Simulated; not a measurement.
## LaNi2P2 under changes of volume

One of the cells (15.465 Å³/atom); the others are scaled copies at fixed shape and fractional positions:

```
La Ni P
1.0
    -2.00350    2.00350    4.81600
     2.00350   -2.00350    4.81600
     2.00350    2.00350   -4.81600
La Ni P
1 2 2
Direct
  0.00000 0.00000 0.00000
  0.25000 0.75000 0.50000
  0.75000 0.25000 0.50000
  0.62400 0.62400 0.00000
  0.37600 0.37600 0.00000
```

* Program: an electronic-structure code
* Functional: PBE
* Potentials or basis: built-in PAW
* Cutoff: 420 eV (not typed: the program's choice for these potentials)
* k mesh: 9 × 9 × 9
* Occupations: fermi-dirac, width 0.05 eV
* Spin: collinear spin, ferromagnetic start
* Starting moments: [0.0, 1.0, 1.0, 0.0, 0.0] μB

```csv
volume (Å³/atom),energy over the lowest point (meV/atom),pressure (GPa),largest force (eV/Å)
14.537,22.89,9.0,0.491
14.847,8.96,5.5,0.557
15.156,1.56,2.3,0.617
15.465,0.00,-0.6,0.671
15.774,3.64,-3.1,0.721
16.084,?,?,?
16.393,24.25,-7.4,0.808
```

What does the run at 16.084 Å³/atom give?

Energy over the lowest point 11.89 meV/atom; pressure -5.4 GPa; largest force 0.767 eV/Å.

Worked out: A Birch-Murnaghan fit of order 3 (a polynomial in V^(-2/3)) to the other rows has its minimum at 15.40 Å³/atom with B0 = V·E''(V) = 137 GPa and B' = 4.7 at fixed shape and positions, which overstates the stiffness. It gives 11.89 meV/atom at 16.084 Å³/atom, against the run's 11.89, and -dE/dV = -5.4 GPa, against -5.4.

Energies are extrapolated to zero smearing.

Caveats: the starting moments weren't kept.

Run times: 7 timed runs behind this (PBE single point; inputs of 5 atoms) needed 23 to 29 s of wall time each (median 26 s), on 2 threads of Arm Neoverse V2. Launch command: `dft run input.yaml --threads 2 --pin off --max-ram 5120MiB --backend cpu --events-out ev --progress --plain --runs-dir out`. The hosts were shared with other jobs. The program was a development build.
